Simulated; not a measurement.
**Charge transition levels of the Sn on the Si site in SiO₂, term by term**

Computed with DFT PBE, scalar-relativistic, plane waves, PAW. Settings: 420 eV cutoff, 2×2×2 k-mesh, shifted by half a step, Gaussian smearing of 0.01 eV, collinear spin in charge +1, -1 alone.

Host crystal, relaxed:

```
CELL_PARAMETERS angstrom
5.02004 0.00000 0.00000
-2.51002 4.34748 0.00000
0.00000 0.00000 5.50947
ATOMIC_POSITIONS crystal
Si 0.52347 0.52347 0.00000
Si 0.00000 0.47653 0.66667
Si 0.47653 0.00000 0.33333
O 0.25576 0.41446 0.79457
O 0.58554 0.84130 0.12791
O 0.15870 0.74424 0.46124
O 0.41446 0.25576 0.20543
O 0.74424 0.15870 0.53876
O 0.84130 0.58554 0.87209
```

The Sn on the Si site was set at (0.523, 0.523, 0.000) of the host cell, in a supercell of 36 sites (481 Å³), relaxed at fixed cell in each charge q. In charge -1 some atom moved by up to 0.8 Å, so the relaxed defect can differ in kind from the start: near the site, 2 O at 1.62 Å, 2 O at 1.63 Å became 2 O at 2.02 Å, 2 O at 2.06 Å (charge -1). The host's Kohn–Sham gap is 5.68 eV and its static dielectric constant 4.6 (mean). For each charge: the supercell's free energy over the neutral one with q electrons exchanged at the valence band top, F(q) − F(0) + qE_v; the image-charge term; and the term that aligns the potential far from the defect with the host's.

| q | F(q) − F(0) + qE_v (eV) | image charge (eV) | alignment (eV) |
| --- | --- | --- | --- |
| +1 | -0.407 | 0.557 | 0.152 |
| 0 | 0.000 | 0.000 | 0.000 |
| -1 | 4.464 | 0.557 | -0.510 |

**Question.** Add the terms and find the levels between neighbouring charges, ε(q/q′) = [A(q′) − A(q)]/(q − q′), with and without the two corrections.

**Answer.** A(q): 0.302 eV for +1, 0.000 eV for 0, 4.510 eV for -1.
```tsv
level	corrected (eV over E_v)	uncorrected (eV)
(+1/0)	-0.30	0.41
(0/-1)	4.51	4.46
```

As a check, a point charge in a simple cubic cell of this volume has q²αe²/(2εL) = 0.562 q² eV (e² = 14.40 eV Å, α = 2.837, L = 7.83 Å); the shape of the real cell and the anisotropy of ε can change it somewhat. The term grows as q², so it pushes donor levels down and acceptor levels up. The program doubts the alignment for q = -1, so levels beside it are uncertain by about that term.

**Question.** Which of these charges is lowest with the Fermi level at the valence band top, at mid-gap and at the conduction band bottom?

**Answer.** The line A(q) + qE_F that lies lowest gives the charge: 0 at E_F = 0.00 eV, 0 at E_F = 2.84 eV, -1 at E_F = 5.68 eV. (+1/0) falls outside this Kohn–Sham gap, so the change of charge isn't reached within it; the real gap is usually wider and may hold a localised level, while a level that comes from a carrier in the host's bands only marks the band edge and moves with it. In charge +1 the extra carrier may sit in the host's bands, sampled away from their edge; a term of -0.30 eV would put the level beside it at that edge (it also undoes corrections that don't apply to a spread carrier) and isn't included above. Charges beyond those computed could lie lower near the band edges.

**Question.** The neutral defect forms at 4.92 eV with atoms taken from and returned to the elements. What are the formation energies at those three Fermi levels, and what share of sites would hold the defect at 1200 K with E_F at mid-gap, if the host still stood at that temperature?

**Answer.** E_f = E_f(0) + A(q) + qE_F = 4.92, 4.92, 3.74 eV. In the dilute limit the share is exp(−E_f/k_BT) = exp(−4.916/0.1034) = 2.3×10⁻²¹, leaving out degeneracy and vibrational entropy. Both elements stand at their elemental potentials, a limit that the host or competing compounds often put out of reach. The small cell and the narrow Kohn–Sham gap leave errors of tenths of an eV or more, which change the share by orders of magnitude.

Tin behaves as an isovalent substituent: Sn(IV) replaces Si(IV) without supplying a carrier, so the neutral state holds over most of the computed gap. The valence band top consists mainly of nonbonding O 2p states, which explains why removing an electron yields no distinct tin donor level. The acceptor level, provisionally at 4.51 eV, lies high in the gap and suggests a deep electron trap. The extra electron probably enters an Sn 5s–O 2p antibonding state, lowered by the weaker Sn–O interaction and by local relaxation. The Sn–O distances of 2.02 and 2.06 Å fit this picture, but they also reflect the larger size of tin, so the lengthening can't be assigned to the added electron alone.

The neutral formation energy of 4.92 eV largely reflects the exchange of strong Si–O bonds for weaker Sn–O bonds, with a probable strain contribution. Because it is referred to the elements, it doesn't measure the cost of exchanging tin and silicon between their oxides.

Timing: 7 of the runs behind this (inputs of 2 to 36 atoms) took 1.4 s to 2.6 min of wall time each (median 39 s), on 1 to 4 threads of Intel Xeon Platinum 8259CL (Skylake/Cascade Lake), where recorded. For example: PBE single point, 4.8 s on 4 threads; PBE relaxation (3 runs), 54 s to 2.6 min each on 4 threads. Launch command of the longest: `dft run input.yaml --threads 4 --pin off --max-ram 10240MiB --backend cpu --events-out ev --progress --plain --runs-dir out`. This isn't a like-for-like benchmark. Some machines were shared, and the program was a development build.
